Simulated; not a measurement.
## CsEuCl$_{3}$ in the program, relaxation

Run with:

```bash
dft run input.yaml --threads 2 --pin off --max-ram 4096MiB --backend cpu --events-out ev --progress --plain --runs-dir out
```

input.yaml:

```yaml
crystal:
  lattice:
    - [5.54573546, 0.0, 5.57650099]
    - [0.0, 5.54573546, 0.0]
    - [5.54573546, 0.0, -5.57650099]
  atoms:
    - { symbol: Cs, position: [0.0, 0.0, 0.0], spin: 0.0 }
    - { symbol: Cs, position: [0.5, 0.0, 0.5], spin: 0.0 }
    - { symbol: Eu, position: [0.006, 0.5, 0.494], spin: 7.0 }
    - { symbol: Eu, position: [0.506, 0.5, 0.994], spin: 7.0 }
    - { symbol: Cl, position: [0.237, 0.5, 0.263], spin: 0.0 }
    - { symbol: Cl, position: [0.737, 0.5, 0.763], spin: 0.0 }
    - { symbol: Cl, position: [0.25, 0.5, 0.75], spin: 0.0 }
    - { symbol: Cl, position: [0.75, 0.5, 0.25], spin: 0.0 }
    - { symbol: Cl, position: [0.0, 0.0, 0.5], spin: 0.0 }
    - { symbol: Cl, position: [0.5, 0.0, 0.0], spin: 0.0 }
kpoints:
  mp_grid: { grid: [3, 4, 3], shift: [0, 0, 0] }
magnetization:
  spin_polarized: true
scf:
  occupations: { method: fermi_dirac }
  lower_state_search: "off"
hamiltonian:
  pseudopotentials: { kind: paw }
  xc: pbe
  hubbard: { projectors: atomic, sites: [{ species: Eu, l: f, u_eff: 6.09 }] }
basis:
  ecutwfc: 420
  fft_grid_basis: typed
relax:
  max_steps: 80
  cell: { p_target: 0.0 }
  f_tol: 0.03
output:
  forces: true
  stress: true
  eigenvalues: true
  populations: true
  elf: true
  write_potential: true
  volumetric_format: npy
  dos:
    e_range: [-12, 8]
    de: 0.05
    projected: { site_lists: { Cl: [Cl], Cs: [Cs], Eu: [Eu] } }
  write_density: true
  bader: false
checkpoint:
  read: saved_state
```

Origin of the cell: a database entry, scaled a little.

The smearing width isn't typed, so it takes its default of 0.1 eV.

The saved state is a converged single point of the same cell, with its larger moments on Eu3 up, Eu4 up.

Excerpt of the output:

```
SCF iter   1: F=—  HF=-35373.158681 eV  Δρ=1.07e-3  dr2=5.95e-4  dr2_m=1.05e-3  M=14.000 μB ∫|m|=14.184 μB
SCF iter   2: F=—  HF=-35373.203332 eV  Δρ=5.89e-4  dr2=3.06e-4  dr2_m=8.42e-5  M=14.000 μB ∫|m|=14.180 μB
SCF iter   3: F=—  HF=-35373.221629 eV  Δρ=7.12e-5  dr2=2.56e-5  dr2_m=9.21e-7  M=14.000 μB ∫|m|=14.180 μB
SCF iter   4: F=—  HF=-35373.222178 eV  Δρ=2.40e-5  dr2=8.71e-6  dr2_m=3.74e-8  M=14.000 μB ∫|m|=14.180 μB
SCF iter   5: F=—  HF=-35373.222197 eV  Δρ=1.51e-5  dr2=1.51e-6  dr2_m=2.01e-8  M=14.000 μB ∫|m|=14.179 μB
SCF iter   6: F=—  HF=-35373.222203 eV  Δρ=1.08e-5  dr2=9.23e-7  dr2_m=8.42e-9  M=14.000 μB ∫|m|=14.180 μB
SCF iter   7: F=-35373.222210 eV  HF=-35373.222210 eV  Δρ=1.58e-6  dr2=5.13e-8  dr2_m=4.40e-10  M=14.000 μB ∫|m|=14.180 μB
SCF iter   8: F=-35373.222210 eV  HF=-35373.222210 eV  Δρ=1.50e-6  dr2=8.13e-9  dr2_m=1.46e-9  M=14.000 μB ∫|m|=14.180 μB
SCF iter   9: F=-35373.222211 eV  HF=-35373.222210 eV  Δρ=4.99e-7  dr2=6.67e-10  dr2_m=1.86e-11  M=14.000 μB ∫|m|=14.180 μB
relax step   1: F+E_penalty+E_count = -35373.222210 eV  Δ(F+E_penalty+E_count) = +0.000e0 eV  max|allowed force component| = 1.508e0 eV/Å  Δτ_max = 0.0000 Å  P = +2.674 GPa  Ω = 343.013 Å³  ( […]
relax step   2: F+E_penalty+E_count = -35373.670294 eV  Δ(F+E_penalty+E_count) = -4.481e-1 eV  max|allowed force component| = 1.299e-1 eV/Å  Δτ_max = 0.1860 Å  P = +0.649 GPa  Ω = 362.068 Å³ […]
relax step   3: F+E_penalty+E_count = -35373.706452 eV  Δ(F+E_penalty+E_count) = -3.616e-2 eV  max|allowed force component| = 1.028e-1 eV/Å  Δτ_max = 0.0367 Å  P = +0.208 GPa  Ω = 369.032 Å³ […]
relax step   4: F+E_penalty+E_count = -35373.716020 eV  Δ(F+E_penalty+E_count) = -9.567e-3 eV  max|allowed force component| = 3.038e-3 eV/Å  Δτ_max = 0.0412 Å  P = +0.007 GPa  Ω = 372.327 Å³ […]
relax step   5: F+E_penalty+E_count = -35373.716176 eV  Δ(F+E_penalty+E_count) = -1.561e-4 eV  max|allowed force component| = 6.355e-4 eV/Å  Δτ_max = 0.0023 Å  P = -0.000 GPa  Ω = 372.454 Å³ […]
relax step   6: F+E_penalty+E_count = -35373.706179 eV  Δ(F+E_penalty+E_count) = +9.997e-3 eV  max|allowed force component| = 6.284e-4 eV/Å  Δτ_max = 0.0000 Å  P = +0.090 GPa  Ω = 372.454 Å³  stress off target by 9.17e-2 GPa […]
relax step   7: F+E_penalty+E_count = -35373.707441 eV  Δ(F+E_penalty+E_count) = -1.262e-3 eV  max|allowed force component| = 6.543e-4 eV/Å  Δτ_max = 0.0006 Å  P = +0.002 GPa  Ω = 374.001 Å³ […]
relax step   8: F+E_penalty+E_count = -35373.706511 eV  Δ(F+E_penalty+E_count) = +9.300e-4 eV  max|allowed force component| = 6.499e-4 eV/Å  Δτ_max = 0.0000 Å  P = +0.002 GPa  Ω = 374.001 Å³  stress off target by 2.82e-3 GPa […]
SCF 8 converged in 6 iterations: F = -35373.706511 eV  dr2 = 5.82e-11
basis re-selected at this cell: Δ(F+E_penalty+E_count) = +9.300e-4 eV, ΔP = +0.000 GPa vs the last step (what re-selecting the basis moved, of the pressure what is left beyond the Pulay corre […]
SCF converged after 6 iterations
Magnetization: 14.0000 μB (54.0000 up, 40.0000 down)
Absolute magnetization: 14.1769 μB (∫|ρ↑−ρ↓|, with the PAW one-centre terms)
Spin contamination: 0.0125 ħ² per cell (⟨S²⟩ above its minimum at these occupations)
Per-site moments (μB) at R_I (Å): [(0.000720, 1.660282), (0.000720, 1.660282), (6.868460, 1.179015), (6.868460, 1.179015), (-0.012615, 1.179015), (-0.012615, 1.179015), (-0.012606, 1.179414), […]
Free energy (F): -35373.706511 eV
Harris-Foulkes:  -35373.706511 eV  (|F-HF|=2.91e-11)
Internal energy: -35373.706511 eV  (E = F + TS)
E sigma→0 (E₀):  -35373.706511 eV
Entropy (-TS):   -0.000000 eV (-0.000 meV/atom)
Fermi energy:    5.262270 eV
--- Per-component energies (eV) ---
  E_band       = -465.913055
  E_kinetic    = 1948.571102
  E_local      = -7961.132264  (includes V_loc(G=0)·N_el)
  E_nonlocal   = 1200.176249
  E_hartree    = 3130.642652
  E_xc         = -1345.384673
  E_vxc        = -1389.904933  (∫ρ·V_xc dr)
  E_hubbard    = 0.195079  (on-site DFT+U / exact-exchange correction)
  E_vhub       = -42.285331  (the Hubbard potential's part of the band-sum identity)
  E_paw        = -26876.975662  (= ΣΔE_a)
  E_vpaw       = -482.623444  (= ΣTr[D̂ρ^β])
  E_aug_tail   = 0.000533  (compensation charges beyond the density's cutoff)
  E_ewald      = -5469.799526
  E_smearing   = -0.000000  (= −TS)
  Σ components = -35373.706511   (vs F -35373.706511, Δ=0.00e0)
--- Forces (eV/Å), atoms counted from 1 ---
  atom   1  Cs     0.000000     0.000000     0.000217
  atom   2  Cs     0.000000     0.000000     0.000217
  atom   3  Eu     0.000000     0.000000     0.000649
  atom   4  Eu     0.000000     0.000000     0.000649
  atom   5  Cl    -0.000000     0.000000    -0.000589
  atom   6  Cl    -0.000000     0.000000    -0.000589
  atom   7  Cl     0.000000     0.000000    -0.000159
  atom   8  Cl     0.000000     0.000000    -0.000159
  atom   9  Cl     0.000000     0.000000    -0.000122
  atom  10  Cl     0.000000     0.000000    -0.000122
  max |Σ_I F_I| component: 7.98e-6 eV/Å
--- Stress (GPa, compression-positive) ---
        0.001880      -0.000000      -0.000000
       -0.000000       0.002819      -0.000000
       -0.000000      -0.000000       0.002184
  P = ⅓ Tr σ = 0.0023 GPa (0.023 kbar)
Occupation matrices written to <dir>
--- Relaxed structure (6 steps of the walk, 6 accepted, 2 SCFs on fresh bases) ---
  F+E_penalty+E_count = -35373.706511 eV   max|allowed force component| = 6.499e-4 eV/Å   (the final SCF, on the basis selected at the relaxed cell)
  cell:  # Å, volume = 374.0009 Å³
    - [5.718350, 0.0, 5.718380]
    - [0.0, 5.718721, 0.0]
    - [5.718350, 0.0, -5.718380]
  atoms:
    - { symbol: Cs, position: [0.000159, 0.0, -0.000159] }
    - { symbol: Cs, position: [0.500159, 0.0, 0.499841] }
    - { symbol: Eu, position: [-0.001418, 0.500000, 0.501418] }
    - { symbol: Eu, position: [0.498582, 0.500000, 1.001418] }
    - { symbol: Cl, position: [0.248497, 0.500000, 0.251503] }
    - { symbol: Cl, position: [0.748497, 0.500000, 0.751503] }
    - { symbol: Cl, position: [0.247904, 0.500000, 0.752096] }
    - { symbol: Cl, position: [0.747904, 0.500000, 0.252096] }
    - { symbol: Cl, position: [-0.002142, 0.0, 0.502142] }
    - { symbol: Cl, position: [0.497858, 0.0, 0.002142] }
--- Löwdin populations: 10 sites ---
  site symbol       q [e]    m [muB]
     0     Cs      8.1813     0.0005
     1     Cs      8.1813     0.0005
     2     Eu     16.3864     7.0305
     3     Eu     16.3864     7.0305
     4     Cl      7.4421    -0.0158
     5     Cl      7.4421    -0.0158
     6     Cl      7.4421    -0.0158
     7     Cl      7.4421    -0.0158
     8     Cl      7.4423    -0.0158
     9     Cl      7.4423    -0.0158
  spilling = 0.002252 (of n_electrons = 94.000000)
```

Before:

Space group P4mm (No. 99); the run's cell has a = 7.865 Å, b = 5.546 Å, c = 7.865 Å, α = 90.00°, β = 90.32°, γ = 90.00°. Shortest distances: Cl–Eu 2.58 Å.

After:

Space group P4mm (No. 99); the run's cell has a = 8.087 Å, b = 5.719 Å, c = 8.087 Å, α = 90.00°, β = 90.00°, γ = 90.00°. Shortest distances: Cl–Eu 2.86 Å.

| Item | Value |
| --- | --- |
| Free energy lowered by | 48.4 meV/atom |
| Volume change | 9.03 % |
| Final pressure | 0.00 GPa |
| Relaxation steps listed | 8 |
| Site moments at the end (small spheres, which read low) | Eu3 +6.9, Eu4 +6.9 μB |
| Total moment | 14.00 μB |

Caveats: no spin-orbit coupling, though heavy elements are present; the magnetic state was chosen at the start cell and may not be the lowest after relaxing; the relaxation held the start's symmetry, so the end may be a saddle point.

Time: 3.2 min on 2 threads of Intel(R) Xeon(R) 6975P-C (Granite Rapids), with other jobs on the host, peak memory 1.1 GiB, from a saved density.
